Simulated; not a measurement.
Computed with an electronic-structure code, DFT PBE, scalar-relativistic, plane waves, PAW. All cells share a 420 eV cutoff and Γ-centred k meshes spaced at most about 0.3 Å⁻¹ (about 0.25 or finer for metals, 2π included). Spin is collinear in cells that carry moments; the others ran without spin or lost their moments.

These are static total energies at zero pressure.

Two forms of Sc2Al were relaxed alike.

A. (parallel moments up to 0.3 μB)

Space group P-62m (No. 189). a = 5.650 Å, b = 5.650 Å, c = 4.756 Å, α = 90.00°, β = 90.00°, γ = 120.00°
```
atom  site  symmetry       x       y       z
  Sc    1a      -62m  0.0000  0.0000  0.0000
  Sc    3g       m2m  0.3742  0.0000  0.5000
  Al    2c      -6..  0.6667  0.3333  0.0000
```

B. (no moments)

Space group I4/mmm (No. 139). a = 3.169 Å, b = 3.169 Å, c = 12.729 Å, α = 90.00°, β = 90.00°, γ = 90.00°
```tsv
atom	site	symmetry	x	y	z
Sc	4e	4mm	0.5000	0.5000	0.1544
Al	2a	4/mmm	0.0000	0.0000	0.0000
```

Task: Which is lower in energy, and by how much?

Result: B is lower, by 131 meV/atom. A has Sc and Al ordered on hcp sites, space group P-62m (No. 189), 21.9 Å³/atom and no gap on its mesh; B has Sc and Al ordered on fcc sites, space group I4/mmm (No. 139), 21.3 Å³/atom and no gap. Counting all near atoms (those within 1.25 times the shortest distance at each site; a plus sign parts nearer from farther groups; a slash parts the counts of unlike sites), A has Sc 10+2/12, Al 12 and B has Sc 12, Al 12. Their magnetic states differ too. Both come from invented guesses. Shaken at random and relaxed again, B came back. The lowest form computed isn't among them: it has the Ni2In type, space group P6_3/mmc (No. 194), 21.3 Å³/atom, is reached from a Materials Project cell and lies 43 meV/atom below the best shown. Checks on B: no imaginary mode at Γ (other wave vectors untested).

Another magnetic order may lie lower. Cells without such a test can be saddle points. Some types were kept out of the candidates beforehand, so the set may lack a known form.
